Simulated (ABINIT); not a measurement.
MgSe:

```xyz
2
Lattice="0.0000 2.7255 2.7255 2.7255 0.0000 2.7255 2.7255 2.7255 0.0000" Properties=species:S:1:pos:R:3 pbc="T T T"
Se    2.7255    2.7255    2.7255
Mg    0.0000    0.0000    0.0000
```

Program: ABINIT 10.8.3 (patched build). Alike in all runs: task band structure; no spin polarisation; cell as given; k mesh 8 × 8 × 8; smearing fermi-dirac 0.05 eV.

**Question.** Order these runs on this cell by their band gap on the k mesh, lowest first.
A. level r2SCAN; potentials or basis JTH PAW PBE v2.0; cutoff (eV) 626; fine-grid cutoff 1224.51 eV
B. level LDA; potentials or basis JTH PAW LDA v2.0; cutoff (eV) 517; fine-grid cutoff 1034.03 eV
C. level TB-mBJ; potentials or basis JTH PAW LDA v2.0; cutoff (eV) 626; fine-grid cutoff 1224.51 eV

**Answer.** B (1.65 eV), A (2.49 eV), C (2.89 eV).

Caveats: the constant c of TB-mBJ comes from the pseudo density here, which moves gaps by up to 0.3 eV between sets of potentials (some runs).

Wall times with 2 atoms in the input: LDA band structure, 60 s; r2SCAN band structure, 4.9 min; TB-mBJ band structure, 7.2 min. They ran on one thread of Intel Xeon Platinum 8259CL (Skylake/Cascade Lake). Each time covers all that its run computed. The hosts were shared, so the times are rough.
